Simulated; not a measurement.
The system is TaP.

```xyz
4
Lattice="-1.6625 1.6625 5.7007 1.6625 -1.6625 5.7007 1.6625 1.6625 -5.7007" Properties=species:S:1:pos:R:3 pbc="T T T"
Ta    0.0000    0.0000    8.5463
Ta    1.6625    0.0000    5.6960
P     0.0000    0.0000    1.8974
P     0.0000    1.6625    4.7477
```

The cell is a database's computed one.

- Program: an electronic-structure code
- Task: relaxation of cell and atoms
- Functional: PBEsol
- Dispersion: D4
- Potentials or basis: built-in PAW
- Cutoff: 420 eV (not typed: the program's choice for these potentials)
- k mesh: 11 × 11 × 11
- Occupations: fermi-dirac, width 0.05 eV
- Spin: no spin polarisation

At the start: volume 15.76 Å³/atom.

Question: How do energy, volume and symmetry change on relaxing?

Answer: It ends after 5 steps and the volume is 15.27 Å³/atom (-3.1 %); space group I4_1md (No. 109, to 0.05 Å).

The path:
| step | energy change (eV) | largest force (eV/Å) | volume (Å³) |
| --- | --- | --- | --- |
| 1 | 0.0000 | 0.0132 | 63.02 |
| 2 | -0.0152 | 0.0245 | 59.66 |
| 3 | -0.0410 | 0.0010 | 61.16 |
| 4 | -0.0411 | 0.0017 | 61.10 |
| 5 | -0.0406 | 0.0016 | 61.10 |

Final structure:
```xyz
4
Lattice="-1.6499 1.6499 5.6109 1.6499 -1.6499 5.6109 1.6499 1.6499 -5.6109" Properties=species:S:1:pos:R:3 pbc="T T T"
Ta    0.0000    0.0000    8.4085
Ta    1.6499    0.0000    5.6030
P     0.0000    0.0000    1.8708
P     0.0000    1.6499    4.6763
```

Caveat: the plane-wave basis is chosen anew once the cell has moved, so the energies of steps on either side of that aren't comparable; pairwise dispersion overbinds metals, which lowers pressure and volume; the PAW data sets come from PBE, with cores solved anew for the run's functional, which leaves a small shift of forces and pressure.

A run of the PBEsol+D4 cell relaxation behind this (4 atoms in its input) took 1.7 min (wall time) on one thread of Intel Xeon at 2.3 GHz, with a peak memory of 0.54 GiB. Launch command: `dft run input.yaml --threads 1 --pin off --max-ram 3584MiB --backend cpu --events-out ev --progress --plain --runs-dir out`. The host was shared, so the time is rough. The program was a development build.
